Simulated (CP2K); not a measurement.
The system is Ir.

```
CELL_PARAMETERS angstrom
2.70907 0.00000 0.00000
1.35453 2.34612 0.00000
1.35453 0.78204 2.21194
ATOMIC_POSITIONS crystal
Ir 0.00000 0.00000 0.00000
```

```yaml
Program: CP2K 2026.2
Task: relaxation of cell and atoms
Functional: RPBE
Potentials_or_basis: POTENTIAL_UZH Ir GTH-PBE-q17; TZVP-MOLOPT-PBE-GTH basis
Density_cutoff: 6123 eV
k_mesh: 12 × 12 × 12
Occupations: fermi-dirac, width 0.05 eV
Spin: no spin polarisation
```

At the start: pressure 12.9 GPa; volume 14.06 Å³/atom.

Q: Where does the relaxation end?

A: Over 6 steps the energy falls by 18.5 meV/atom and the volume is 14.56 Å³/atom (+3.6 %); space group Fm-3m (No. 225, to 0.05 Å).

Step by step:
| step | energy change (eV) | largest force (eV/Å) | volume (Å³) |
| --- | --- | --- | --- |
| 1 | 0.0000 | 0.0000 | 14.06 |
| 2 | -0.0063 | 0.0000 | 14.14 |
| 3 | -0.0185 | 0.0000 | 14.53 |
| 4 | -0.0185 | 0.0000 | 14.56 |
| 5 | -0.0185 | 0.0000 | 14.56 |
| 6 | -0.0185 | 0.0000 | 14.56 |

Final structure:
```yaml
crystal:
  lattice:
    - [2.73404, 0.00000, 0.00000]
    - [1.35452, 2.37496, 0.00000]
    - [1.35452, 0.78202, 2.24253]
  atoms:
    - { symbol: Ir, position: [0.00000, 0.00000, 0.00000] }
```

Caveat: the potentials were made for another functional, which shifts forces and pressure; the basis of atomic orbitals isn't converged, which shifts pressures, moduli and gaps; the run breaks the cell's symmetry a little.

The RPBE cell relaxation behind this took 9 min (wall time) on one thread of Arm Neoverse V2. Launch command: `OMP_NUM_THREADS=1 cp2k.psmp -i ir_vcrelax.inp -o ir_vcrelax.out`. The host was shared with other jobs, which can slow a run.
